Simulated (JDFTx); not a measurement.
PbI2 under changes of volume

One of the cells (41.788 Å³/atom); the others are scaled copies at fixed shape and fractional positions:

```
Pb I
1.0
     4.55500    0.00000    0.00000
    -2.27750    3.94475    0.00000
     0.00000    0.00000    6.97700
Pb I
1 2
Cartesian
  0.0000 0.0000 0.0000
  2.2775 1.3149 5.1281
  0.0000 2.6298 1.8489
```

```yaml
Program: JDFTx 1.7.0 (patched build)
Functional: PBEsol
Potentials_or_basis: PseudoDojo-SR-PBEsol-0.4.1-standard with smoothed tails
Cutoff: 952 eV
Density_cutoff: 7619 eV
k_mesh: 7 × 7 × 4
Occupations: fermi-dirac, width 0.05 eV
Spin: no spin polarisation
```

```tsv
volume (Å³/atom)	energy over the lowest point (meV/atom)	pressure (GPa)	gap on the mesh (eV)	largest force (eV/Å)
39.281	?	?	?	?
40.117	7.21	1.3	2.08	0.234
40.953	1.98	0.7	2.10	0.122
41.788	0.00	0.1	2.12	0.017
42.624	0.92	-0.4	2.14	0.080
43.460	4.43	-0.9	2.16	0.170
44.296	10.26	-1.3	2.17	0.253
```

Q: What does the run at 39.281 Å³/atom give?

A: Energy over the lowest point 16.08 meV/atom; pressure 2.1 GPa; gap on the mesh 2.05 eV; largest force 0.356 eV/Å.

Worked out: A Birch-Murnaghan fit of order 3 (a polynomial in V^(-2/3)) to the other rows has its minimum at 41.93 Å³/atom with B0 = V·E''(V) = 27 GPa and B' = 4.7 at fixed shape and positions, which overstates the stiffness. It gives 16.08 meV/atom at 39.281 Å³/atom, against the run's 16.08, and -dE/dV = 2.1 GPa, against 2.1. A straight line through the other rows of the gap, of slope 0.938 eV per unit of ln V (its deformation potential), extrapolates to 2.06 eV, against the run's 2.05.

Energies are extrapolated to zero smearing.

Caveats: spin-orbit coupling is left out, which as a rule narrows the gap of such compounds by several tenths of an eV; an odd mesh through Γ misses points on the zone boundary, where band edges often lie; this functional lacks dispersion, which binds the layers, so the pressure and a relaxed spacing across them are unreliable.

Run times: 7 timed runs behind this (PBEsol equation of state; inputs of 3 atoms) took 3.4 to 3.8 min of wall time each (median 3.7 min), on one thread of Arm Neoverse V1. Launch command: `jdftx -c 1 -i PbI2.in -o PbI2.out`. The hosts were shared, so the times are rough.
